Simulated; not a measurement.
Runs of the program on NiO2. Symmetry: P-3m1, No. 164, trigonal system. Conventional cell: a = 2.799 Å, b = 2.799 Å, c = 4.618 Å, α = 90.00°, β = 90.00°, γ = 120.00°. Ni (site symmetry -3m) is surrounded by 6 O at 1.88 Å. O (site symmetry 3m) has 3 Ni at 1.88 Å as nearest neighbours. The cell comes from a database or a generator and needn't be the stable form of this composition.

```tsv
task	level	cutoff (eV)	gap on the mesh (eV)	pressure (GPa)	moment (μB)	V0 of scaled cells (Å³/atom)	B0 (GPa)	largest force (eV/Å)
equation of state	PBEsol	-	-	-	-	10.20	(a)	-
band structure	r2SCAN	440	1.39	-5.2	0.00	-	-	0.41
band structure	LDA	440	0.83	-11.0	0.00	-	-	0.86
band structure	PBEsol	440	0.90	-4.6	0.00	-	-	0.48
equation of state	LDA	-	-	-	-	9.88	(b)	-
```

Alike in all rows: potentials or basis all-electron LAPW, scalar-relativistic; spin collinear, ferromagnetic start; cell as given; k mesh 11 × 11 × 6; smearing fermi-dirac 0.05 eV; basis error allowed 0.002 eV/atom.

Task: Fill in the values left out.

Result: (a) 206; (b) 227.

Caveats: the starting moments weren't kept; the cell was scaled at fixed shape and fractional positions, which overstates the stiffness of a crystal with free parameters, most of all of layers and chains (some runs).

A k mesh can miss the band edges.

Runs at the PBE level aren't shown here.

Wall times with 3 atoms in the input: PBEsol band structure, 48 s; LDA band structure, 48 s; r2SCAN band structure, 76 s; LDA equation of state, 3.5 min; PBEsol equation of state, 3.6 min. They ran on 4 threads of Intel Xeon at 2.5 GHz (Skylake/Cascade Lake) or Intel Xeon at 2.7 GHz. This isn't a like-for-like benchmark. The hosts were shared with other jobs. The program was a development build.
